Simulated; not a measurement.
The calculation used DFT PBE, scalar-relativistic, plane waves, PAW. All cells share a 420 eV cutoff and Γ-centred k meshes spaced at most 0.3 Å⁻¹ (0.19 for metals, 2π included).

All energies are static (0 K, no zero-point motion). Larger cells and other orderings weren't all tried, so the list isn't exhaustive. For metals, differences of a few meV/atom aren't resolved. Spin–orbit coupling is left out. No run is spin-polarised.

(1) Which is lower for TaCr₂, the hexagonal Laves (C14) or the cubic Laves (C15) structure, and by how much?

## Answers

(1) The cubic Laves (C15) structure, by 10 meV/atom. It takes 13.9 Å³/atom against 13.9.

Run times: 5 of the runs behind this (PBE cell relaxation) needed 10 s to 6.6 min of wall time each (median 76 s), on 1 to 4 threads of various AMD EPYC and Intel Xeon processors (where recorded). Some shared hosts; development build.
